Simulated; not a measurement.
Crystal: YNiC2.

```
CELL_PARAMETERS angstrom
3.61052 0.00000 0.00000
0.00000 2.24280 2.99123
0.00000 -2.24280 2.99123
ATOMIC_POSITIONS crystal
Y 0.00000 0.00314 0.00314
Ni 0.50000 0.61343 0.61343
C 0.50000 0.15059 0.45584
C 0.50000 0.45584 0.15059
```

The cell is a database's computed one.

Program: an electronic-structure code. Alike in all runs: potentials or basis built-in PAW; spin collinear, ferromagnetic start; cell as given; k mesh 7 × 8 × 8.

Question: Order these runs on this cell by their pressure, lowest first.
A. level r2SCAN; cutoff (eV) 500; smearing fermi-dirac 0.05 eV; points for each segment of the path 14
B. level PBE; cutoff (eV) 420; smearing gaussian 0.012 eV
C. level revPBE; cutoff (eV) 420; smearing fermi-dirac 0.05 eV; points for each segment of the path 14
D. level BLYP; cutoff (eV) 420; smearing fermi-dirac 0.05 eV; points for each segment of the path 14

Answer: A (-0.2 GPa), B (2.1 GPa), C (4.9 GPa), D (8.2 GPa).

Caveats: the starting moments weren't kept; the PAW data sets come from PBE, with cores solved anew for the run's functional, which leaves a small shift of forces and pressure (some runs); the magnetic or orbital state may not be the lowest (some runs).

Wall times with 4 atoms in the input: revPBE band structure, 25 s on 2 threads; BLYP band structure, 29 s on 2 threads; PBE single point, 29 s on one thread; r2SCAN band structure, 2.4 min on one thread. They ran on various Intel Xeon processors. This isn't a like-for-like benchmark. The hosts were shared, so the times are rough. The program was a development build.
